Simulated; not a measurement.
## Relaxing Ga2AsP

These are results of DFT PBEsol, scalar-relativistic, plane waves, PAW, not measurements. Settings: 420 eV cutoff, 12×12×12 k-mesh, Gaussian smearing of 0.02 eV, no spin polarisation.

What was changed: relaxed at 40 GPa.

Other phases may be more stable at this pressure.

Command:

```bash
dft run input.yaml --threads 1 --pin off --max-ram 2560MiB --backend cpu --events-out ev --progress --plain --runs-dir out
```

Input:

```yaml
crystal:
  lattice:
    - [1.8003453145, 1.039429852, 5.8865522406]
    - [-1.8003453145, 1.039429852, 5.8865522406]
    - [0.0, -2.078859704, 5.8865522406]
  atoms:
    - { symbol: Ga, position: [0.9971568661, 0.9971568661, 0.9971568661] }
    - { symbol: Ga, position: [0.502947745, 0.502947745, 0.502947745] }
    - { symbol: P, position: [0.6256509685, 0.6256509685, 0.6256509685] }
    - { symbol: As, position: [0.1242444104, 0.1242444104, 0.1242444104] }
basis:
  ecutwfc: 420
kpoints:
  mp_grid: { grid: [12, 12, 12] }
hamiltonian:
  xc: pbesol
scf:
  occupations: { method: gaussian, width: 0.02 }
output:
  forces: true
  stress: true
  eigenvalues: true
relax:
  adjacent_minimum: "off"
  f_tol: 0.008
  max_steps: 50
  cell: { stress_tol: 0.08, p_target: 40.0 }
```

F is the free energy. Steps run on the plane waves of an earlier cell, but the last one, and at times one on the way, on a freshly chosen basis, so a repeated geometry can differ a little in energy. The relaxation lowers the enthalpy F + PV at the target pressure, so F itself can rise.

Steps:

```tsv
step	F − F(1) (eV)	largest force component (eV/Å)	V (Å³/atom)	P (GPa)
1	0.0000	0.088	16.524	34.68
2	0.4238	0.064	16.071	40.79
3	0.3682	0.020	16.126	39.99
4	0.3684	0.005	16.126	39.99
5	0.3689	0.005	16.126	39.98
```

Relaxed structure:

```
CELL_PARAMETERS angstrom
1.78576 1.03101 5.83925
-1.78576 1.03101 5.83925
0.00000 -2.06201 5.83925
ATOMIC_POSITIONS crystal
Ga 0.99682 0.99682 0.99682
Ga 0.50326 0.50326 0.50326
P 0.62603 0.62603 0.62603
As 0.12388 0.12388 0.12388
```

Symmetry: R3m, No. 160, trigonal system. The conventional cell has a = 3.572 Å, b = 3.572 Å, c = 17.518 Å, α = 90.00°, β = 90.00°, γ = 120.00°. Around Ga (site symmetry 3m) lie 3 P at 2.16 Å and 1 As at 2.23 Å. Around Ga (site symmetry 3m) lie 1 P at 2.15 Å and 3 As at 2.21 Å. P (site symmetry 3m) is surrounded by 4 Ga at 2.15 to 2.16 Å. As (site symmetry 3m) is surrounded by 4 Ga at 2.21 to 2.23 Å.

The run converged. It took 2.3 min on 1 thread of Intel(R) Xeon(R) Platinum 8488C (Sapphire Rapids), on a shared host, peak memory 0.61 GiB.